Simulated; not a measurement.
HoGa2: single point with PBEsol

HoGa2:

```
Ho Ga
1.0
     4.19500    0.00000    0.00000
    -2.09750    3.63298    0.00000
     0.00000    0.00000    4.03800
Ho Ga
1 2
Cartesian
  0.0000 0.0000 0.0000
  2.0975 1.2110 2.0190
  0.0000 2.4220 2.0190
```

```
Program             : unnamed code
Task                : single point
Functional          : PBEsol
Potentials or basis : built-in PAW
Cutoff              : 420 eV (not typed: the program's choice for these potentials)
k mesh              : 7 × 7 × 7
Occupations         : fermi-dirac, width 0.05 eV
Spin                : collinear spin, ferromagnetic start
Starting moments    : [4.0, 0.0, 0.0] μB
```

- Pressure: 0.3 GPa
- Band gap on the k mesh: none (metal or under the smearing width)
- Net moment: 3.64 μB per cell
- Absolute moment: 3.65 μB per cell
- Site moments: Ho +3.60; Ga -0.00 μB

Stress tensor (GPa, compression positive):
```
 0.88 -0.06 -0.06
-0.06  0.94  0.10
-0.06  0.10 -1.02
```

Levels at points of the mesh, in eV from the Fermi level:
Spin up:
```
           k point  band 22  band 23  band 24  band 25  band 26  band 27  band 28  band 29
(0.00, 0.00, 0.00)    -2.24    -0.81    -0.81     0.09     0.31     1.29     3.80     3.80
```
Spin down:
```csv
k point,band 18,band 19,band 20,band 21,band 22,band 23,band 24,band 25,band 26,band 27
"(0.00, 0.00, 0.00)",-0.64,-0.54,-0.34,-0.06,0.26,0.47,0.51,0.56,0.76,1.48
```

Run time: 43 s on 2 threads of AMD EPYC 7R43 64-Core Processor (Zen 3), on a shared host, peak memory 0.56 GiB.

Caveat: the magnetic or orbital state may not be the lowest; spin-orbit coupling is left out, which moves the levels of the heavy elements; without U or exact exchange the f levels are misplaced, which can close gaps and shift moments and volumes; the PAW data sets come from PBE, with cores solved anew for the run's functional, which leaves a small shift of forces and pressure. The state reached can hang on the start; a lower one may exist.
